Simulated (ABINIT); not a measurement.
# Ti (P6_3/mmc) in ABINIT: further runs

The runs below take Ti through positron lifetime, phonons, with PBEsol, PBE.

Everything below comes from runs of ABINIT 10.8.3 (patched build). Logs are shortened: lines on timing, memory, paths and dates and some standing lists are left out, and cuts for length are marked. The log counts tension as positive stress, the text compression.

## 1. Starting point

The structure is hexagonal, space group P6_3/mmc (No. 194). Conventional cell: a = 2.950 Å, b = 2.950 Å, c = 4.680 Å, α = 90.00°, β = 90.00°, γ = 120.00°. Ti (site symmetry -6m2) has 12 Ti at 2.89 to 2.95 Å as nearest neighbours.

## 2. Positron lifetime, PBEsol

File run.abi:

```
ndtset 2

pp_dirpath "./"
pseudos "Ti.GGA_PBE-JTH.xml"

acell 2.95 2.95 4.68 Angstrom
rprim
     1.0000000000     0.0000000000     0.0000000000
    -0.5000000000     0.8660254038     0.0000000000
     0.0000000000     0.0000000000     1.0000000000
ntypat 1
znucl 22
natom 2
typat 1 1
xred
            2/3            1/3            3/4
            1/3            2/3            1/4

ecut 13.0
pawecutdg 26.0

ixc -116133

nstep 80

iomode 3
prteig 0
prtebands 0
prtwf 0

kptopt1 1
ngkpt1 7 7 4
nshiftk1 1
shiftk1 0.0 0.0 0.0
nband1 16
occopt1 3
tsmear1 0.1 eV
tolvrs1 1.0e-10
prtden1 1

positron2 1
ixcpositron2 11
getden2 1
kptopt2 0
nkpt2 1
kpt2 0.0 0.0 0.0
nband2 1
occopt2 2
occ2 1.0
posocc2 1.0
toldfe2 1.0e-7
nline2 10
nnsclo2 2
optforces2 0
optstress2 0
prtden2 0
```

Potentials or basis: JTH PAW PBE v2.0.

Command:

```bash
abinit run.abi > log 2>&1
```

run.abo:

```text
.Version 10.8.3 of ABINIT
 DATASET    1 : space group P6_3/m m c (#194); Bravais hP (primitive hexag.)
================================================================================
 Values of the parameters that define the memory need for DATASET  1.
     intxc =       0    ionmov =       0      iscf =      17    lmnmax =      18
     lnmax =       6     mgfft =      30  mpssoang =       3    mqgrid =    3001
     natom =       2  nloc_mem =       2    nspden =       1   nspinor =       1
    nsppol =       1      nsym =      24    n1xccc =       1    ntypat =       1
    occopt =       3   xclevel =       2
       mpw =         548          nfft =       12000          nkpt =          24
 PAW method is used; the additional fine FFT grid is defined by:
   mgfftf=        45    nfftf =     32805
================================================================================
================================================================================

 DATASET    2 : space group P6_3/m m c (#194); Bravais hP (primitive hexag.)
================================================================================
 Values of the parameters that define the memory need for DATASET  2.
     intxc =       0    ionmov =       0      iscf =      17    lmnmax =      18
     lnmax =       6     mgfft =      30  mpssoang =       3    mqgrid =    3001
     natom =       2  nloc_mem =       2    nspden =       1   nspinor =       1
    nsppol =       1      nsym =      24    n1xccc =       1    ntypat =       1
    occopt =       2   xclevel =       2
       mpw =         269          nfft =       12000          nkpt =           1
 PAW method is used; the additional fine FFT grid is defined by:
   mgfftf=        45    nfftf =     32805
================================================================================
================================================================================

--------------------------------------------------------------------------------
------------- Echo of variables that govern the present computation ------------
--------------------------------------------------------------------------------
 -outvars: echo values of preprocessed input variables --------
            acell      5.5746920714E+00  5.5746920714E+00  8.8439182692E+00 Bohr
              amu      4.78800000E+01
             ecut      1.30000000E+01 Hartree
           getden1          0
           getden2          1
              ixc     -116133
      ixcpositron1          1
      ixcpositron2         11
           jdtset        1    2
           kptopt1          1
           kptopt2          0
         kptrlatt        7    0    0      0    7    0      0    0    4
          kptrlen1     3.53756731E+01
          kptrlen2     3.00000000E+01
            natom           2
            nband1         16
            nband2          1
           ndtset           2
            ngfft          20      20      30
          ngfftdg          27      27      45
             nkpt1         24
             nkpt2          1
            nline1          4
            nline2         10
           nnsclo1          0
           nnsclo2          2
            nstep          80
             nsym          24
           ntypat           1
           occopt1          3
           occopt2          2
        optforces1          2
        optforces2          0
        optstress1          1
        optstress2          0
        pawecutdg      2.60000000E+01 Hartree
         positron1          0
         positron2          1
           prtden1          1
           prtden2          0
        prtebands           0
           prteig           0
            prtwf           0
            rprim      1.0000000000E+00  0.0000000000E+00  0.0000000000E+00
                      -5.0000000000E-01  8.6602540380E-01  0.0000000000E+00
                       0.0000000000E+00  0.0000000000E+00  1.0000000000E+00
           shiftk1     0.00000000E+00  0.00000000E+00  0.00000000E+00
           shiftk2     5.00000000E-01  5.00000000E-01  5.00000000E-01
          spgroup         194
           toldfe1     0.00000000E+00 Hartree
           toldfe2     1.00000000E-07 Hartree
           tolvrs1     1.00000000E-10
           tolvrs2     0.00000000E+00
           tsmear1     3.67493222E-03 Hartree
           tsmear2     1.00000000E-02 Hartree
            typat      1  1
           useylm           1
           xangst      1.4750000000E+00  8.5159164707E-01  3.5100000000E+00
                      -1.5418983827E-17  1.7031832941E+00  1.1700000000E+00
            xcart      2.7873460357E+00  1.6092749841E+00  6.6329387019E+00
                      -2.9137656573E-17  3.2185499681E+00  2.2109795673E+00
             xred      6.6666666667E-01  3.3333333333E-01  7.5000000000E-01
                       3.3333333333E-01  6.6666666667E-01  2.5000000000E-01
            znucl       22.00000

================================================================================

 chkinp: Checking input parameters for consistency, jdtset=   1.

 chkinp: Checking input parameters for consistency, jdtset=   2.

================================================================================
== DATASET  1 ==================================================================

--- !DatasetInfo
iteration_state: {dtset: 1, }
dimensions: {natom: 2, nkpt: 24, mband: 16, nsppol: 1, nspinor: 1, nspden: 1, mpw: 548, }
cutoff_energies: {ecut:  13.0, pawecutdg:  26.0, }
electrons: {nelect:   2.40000000E+01, charge:   0.00000000E+00, occopt:   3.00000000E+00, tsmear:   3.67493222E-03, }
meta: {optdriver: 0, ionmov: 0, optcell: 0, iscf: 17, paral_kgb: 0, }
...

 Real(R)+Recip(G) space primitive vectors, cartesian coordinates (Bohr,Bohr^-1):
 R(1)=  5.5746921  0.0000000  0.0000000  G(1)=  0.1793821  0.1035663  0.0000000
 R(2)= -2.7873460  4.8278250  0.0000000  G(2)=  0.0000000  0.2071326  0.0000000
 R(3)=  0.0000000  0.0000000  8.8439183  G(3)=  0.0000000  0.0000000  0.1130721
[... 195 lines left out ...]

 getcut: wavevector=  0.0000  0.0000  0.0000  ngfft=  20  20  30
         ecut(hartree)=     13.000   => boxcut(ratio)=   2.08997

 Fine grid specifications (used for densities):

 getcut: wavevector=  0.0000  0.0000  0.0000  ngfft=  27  27  45
         ecut(hartree)=     26.000   => boxcut(ratio)=   2.03390

--- Pseudopotential description ------------------------------------------------
- pspini: atom type   1  psp file is ./Ti.GGA_PBE-JTH.xml
 Pseudopotential format is: paw10
 basis_size (lnmax)=  6 (lmn_size= 18), orbitals=   0   0   1   1   2   2
 Spheres core radius: rc_sph= 2.30802695
 Shapefunction is BESSEL type: shapef(r,l)=aa(1,l)*jl(q(1,l)*r)+aa(2,l)*jl(q(2,l)*r)
 Radius for shape functions =  2.01037111
 Compensation charge density is not taken into account in XC energy/potential

--------------------------------------------------------------------------------

================================================================================

--- !BeginCycle
iteration_state: {dtset: 2, }
solver: {iscf: 17, nstep: 80, nline: 10, wfoptalg: 10, }
tolerances: {toldfe: 1.00E-07, }
...

     iter   Etot(hartree)      deltaE(h)  residm     nres2
 ETOT  1  -117.62462170979    -1.176E+02 1.243E-02 1.113E-01
 ETOT  2  -117.62534356966    -7.219E-04 1.723E-07 3.045E-02
 ETOT  3  -117.62534357075    -1.096E-09 4.016E-15 6.872E-05
 ETOT  4  -117.62534357061     1.493E-10 1.237E-20 9.050E-06

 At SCF step    4, etot is converged :
  for the second time, diff in etot=  1.493E-10 < toldfe=  1.000E-07

--- !ResultsGS
iteration_state: {dtset: 2, }
comment   : Summary of ground state results
lattice_vectors:
- [  5.5746921,   0.0000000,   0.0000000, ]
- [ -2.7873460,   4.8278250,   0.0000000, ]
- [  0.0000000,   0.0000000,   8.8439183, ]
lattice_lengths: [   5.57469,    5.57469,    8.84392, ]
lattice_angles: [ 90.000,  90.000, 120.000, ] # degrees, (23, 13, 12)
lattice_volume:   2.3802201E+02
convergence: {deltae:  1.493E-10, res2:  9.050E-06, residm:  1.237E-20, diffor:  0.000E+00, }
etotal    :  -1.17625344E+02
entropy   :   0.00000000E+00
fermie    :  -4.39683337E-01
cartesian_stress_tensor: null
pressure_GPa: null
xred      :
- [  6.6667E-01,   3.3333E-01,   7.5000E-01, Ti]
- [  3.3333E-01,   6.6667E-01,   2.5000E-01, Ti]
cartesian_forces: null
force_length_stats: {min: null, max: null, mean: null, }
...

 Integrated electronic density in atomic spheres:
 ------------------------------------------------
 Atom  Sphere_radius  Integrated_density
    1        2.30803          0.12744800
    2        2.30803          0.12744800

--------------------------------------------------------------------------------
 Results for electron-positron annihilation:

 # Zero-positron density limit of Arponen and Pajanne fitted by Sterne & Kaiser
   Ref.: P.A. Sterne and J.H. Kaiser, Phys. Rev. B 43, 13892 (1991)
 # Enhancement factor of Sterne & Kaiser
   Ref.: P.A. Sterne and J.H. Kaiser, Phys. Rev. B 43, 13892 (1991)

 Positron lifetime                         (ps)   =  1.42912453E+02
 Positron lifetime with IPM for core elec. (ps)   =  1.43414308E+02
 Annihilation rate                         (ns-1) =  6.99729086E+00
 Annihilation rate with IPM for core elec. (ns-1) =  6.97280498E+00

 Annihilation rate core/valence decomposition:
   Core    contribution to ann.rate          (ns-1) =  8.92262398E-02
   Valence contribution to ann.rate          (ns-1) =  6.90806462E+00
   Core    contribution to ann.rate with IPM (ns-1) =  5.71409914E-02
   Valence contribution to ann.rate with IPM (ns-1) =  6.91566399E+00

 Annihilation rate PAW decomposition:
   Plane-wave contribution to ann.rate          (ns-1) =  7.23018714E+00
   Plane-wave valence contribution to ann.rate  (ns-1) =  7.04851206E+00
   On-site core contribution to ann.rate        (ns-1) = -9.24488377E-02
   On-site valence contribution to ann.rate     (ns-1) = -1.40447435E-01
   Plane-wave contribution to ann.rate with IPM (ns-1) =  7.17104997E+00
   Plane-wave core contrb. to ann.rate with IPM (ns-1) =  1.00172947E-01

      (*) IPM=Independent particle Model

================================================================================

 ----iterations are completed or convergence reached----

 Mean square residual over all n,k,spin=   12.372E-21; max=  12.372E-21
 reduced coordinates (array xred) for    2 atoms
       0.666666666667      0.333333333333      0.750000000000
       0.333333333333      0.666666666667      0.250000000000
 rms dE/dt=  0.0000E+00; max dE/dt=  0.0000E+00; dE/dt below (all hartree)
    1       0.000000000000      0.000000000000      0.000000000000
    2       0.000000000000      0.000000000000      0.000000000000

 cartesian coordinates (angstrom) at end:
    1      1.47500000000000     0.85159164707000     3.51000000000000
    2     -0.00000000000000     1.70318329414000     1.17000000000000
 length scales=  5.574692071428  5.574692071428  8.843918269248 bohr
              =  2.950000000000  2.950000000000  4.680000000000 angstroms
 Fermi (or HOMO) energy (hartree) =  -0.43968   Average Vxc (hartree)=  -0.34374
 Eigenvalues (hartree) for nkpt=   1  k points:
 kpt#   1, nband=  1, wtk=  1.00000, kpt=  0.0000  0.0000  0.0000 (reduced coord)
  -0.43968

--- !EnergyTerms
iteration_state     : {dtset: 2, }
comment             : Components of total free energy in Hartree
kinetic             :  4.88126691484309E-02
local_psp           : -6.09384362389700E-01
PAW spherical_terms :  5.16359393405285E-02
positronic          : -5.08935753900739E-01
electronic          : -1.17185660233724E+02
electron_positron_interaction:  6.97545397729395E-02
total_energy        : -1.17624841447852E+02
total_energy_eV     : -3.20073499275978E+03
...

--- !EnergyTermsDC
iteration_state     : {dtset: 2, }
comment             : '"Double-counting" decomposition of free energy'
band_energy         : -4.39683336880585E-01
PAW spherical_terms :  0.00000000000000E+00
electron_positron_dc: -6.97545397731384E-02
positronic          : -5.09437876653716E-01
electronic          : -1.17185660233724E+02
electron_positron_interaction:  6.97545397729395E-02
total_energy_dc     : -1.17625343570605E+02
total_energy_dc_eV  : -3.20074865621595E+03
...

== END DATASET(S) ==============================================================
================================================================================

 -outvars: echo values of variables after computation  --------
            acell      5.5746920714E+00  5.5746920714E+00  8.8439182692E+00 Bohr
           etotal1    -1.1718566023E+02
           etotal2    -1.1762534357E+02
            fcart1    -3.6225927665E-29 -7.6688513326E-29 -0.0000000000E+00
                       3.6225927665E-29  7.6688513326E-29 -0.0000000000E+00
            fcart2     9.9999999999E+99  9.9999999999E+99  9.9999999999E+99
                       9.9999999999E+99  9.9999999999E+99  9.9999999999E+99
            rprim      1.0000000000E+00  0.0000000000E+00  0.0000000000E+00
                      -5.0000000000E-01  8.6602540380E-01  0.0000000000E+00
                       0.0000000000E+00  0.0000000000E+00  1.0000000000E+00
           strten1     1.8363437469E-04  1.8363437391E-04  1.8438120329E-04
                       0.0000000000E+00  0.0000000000E+00  0.0000000000E+00
           strten2     9.9999999999E+99  9.9999999999E+99  9.9999999999E+99
                       9.9999999999E+99  9.9999999999E+99  9.9999999999E+99
           xangst      1.4750000000E+00  8.5159164707E-01  3.5100000000E+00
                      -1.5418983827E-17  1.7031832941E+00  1.1700000000E+00
             xred      6.6666666667E-01  3.3333333333E-01  7.5000000000E-01
                       3.3333333333E-01  6.6666666667E-01  2.5000000000E-01
 Calculation completed.
```

Wall time 13 s (1 thread of Intel Xeon Platinum 8259CL at 2.50GHz (Skylake/Cascade Lake), shared host); peak memory 0.08 GiB.

Results:

- Free energy: -3188.7843 eV
- Pressure: -5.4 GPa
- Band gap on the k mesh: none (metal or under the smearing width)
- Positron lifetime, core in the independent-particle model: 143 ps
- Positron lifetime: 143 ps

Caveat: the PAW basis is incomplete for the positron; the PAW data sets were made with another functional, which shifts forces and pressure a little.

## 3. Positron lifetime, PBE

Edit run.abi of step 2 so:

```diff
@@ -1,3 +1,5 @@
+# Datasets
 ndtset 2
 
+# Pseudopotentials
 pp_dirpath "./"
@@ -5,2 +7,3 @@
 
+# Structure
 acell 2.95 2.95 4.68 Angstrom
@@ -18,2 +21,3 @@
 
+# Plane-wave basis
 ecut 13.0
@@ -21,6 +25,9 @@
 
-ixc -116133
+# Exchange and correlation
+ixc 11
 
+# SCF cycle
 nstep 80
 
+# Output
 iomode 3
@@ -30,2 +37,3 @@
 
+# Dataset 1: electrons
 kptopt1 1
@@ -36,3 +44,3 @@
 occopt1 3
-tsmear1 0.1 eV
+tsmear1 0.00367493
 tolvrs1 1.0e-10
@@ -40,2 +48,3 @@
 
+# Dataset 2: positron in the electrons' density
 positron2 1
```

Potentials or basis: JTH PAW PBE v2.0.

Command:

```bash
abinit run.abi > log 2>&1
```

run.abo:

```text
.Version 10.8.3 of ABINIT
 DATASET    1 : space group P6_3/m m c (#194); Bravais hP (primitive hexag.)
================================================================================
 Values of the parameters that define the memory need for DATASET  1.
     intxc =       0    ionmov =       0      iscf =      17    lmnmax =      18
     lnmax =       6     mgfft =      30  mpssoang =       3    mqgrid =    3001
     natom =       2  nloc_mem =       2    nspden =       1   nspinor =       1
    nsppol =       1      nsym =      24    n1xccc =       1    ntypat =       1
    occopt =       3   xclevel =       2
       mpw =         548          nfft =       12000          nkpt =          24
 PAW method is used; the additional fine FFT grid is defined by:
   mgfftf=        45    nfftf =     32805
================================================================================
================================================================================

[... 451 lines left out ...]
================================================================================

 -outvars: echo values of variables after computation  --------
            acell      5.5746920714E+00  5.5746920714E+00  8.8439182692E+00 Bohr
           etotal1    -1.1730137258E+02
           etotal2    -1.1774062158E+02
            fcart1     2.1735556599E-28  2.3703722301E-28  5.1080402538E-22
                      -2.1735556599E-28 -2.3703722301E-28 -5.1080402538E-22
            fcart2     9.9999999999E+99  9.9999999999E+99  9.9999999999E+99
                       9.9999999999E+99  9.9999999999E+99  9.9999999999E+99
            rprim      1.0000000000E+00  0.0000000000E+00  0.0000000000E+00
                      -5.0000000000E-01  8.6602540380E-01  0.0000000000E+00
                       0.0000000000E+00  0.0000000000E+00  1.0000000000E+00
           strten1     4.0563325571E-05  4.0563324793E-05  3.7692945431E-05
                       0.0000000000E+00  0.0000000000E+00  0.0000000000E+00
           strten2     9.9999999999E+99  9.9999999999E+99  9.9999999999E+99
                       9.9999999999E+99  9.9999999999E+99  9.9999999999E+99
           xangst      1.4750000000E+00  8.5159164707E-01  3.5100000000E+00
                      -1.5418983827E-17  1.7031832941E+00  1.1700000000E+00
             xred      6.6666666667E-01  3.3333333333E-01  7.5000000000E-01
                       3.3333333333E-01  6.6666666667E-01  2.5000000000E-01
 Calculation completed.
```

Run time: 8.1 s. Hardware: 1 thread of Arm Neoverse V1, shared host; peak memory 0.08 GiB.

What came out:

```
Free energy                                               : -3191.9330 eV
Pressure                                                  : -1.2 GPa
Band gap on the k mesh                                    : none (metal or under the smearing width)
Positron lifetime, core in the independent-particle model : 144 ps
Positron lifetime                                         : 143 ps
```

Caveat: the PAW basis is incomplete for the positron.

(Part 1 of 2 ends here.)
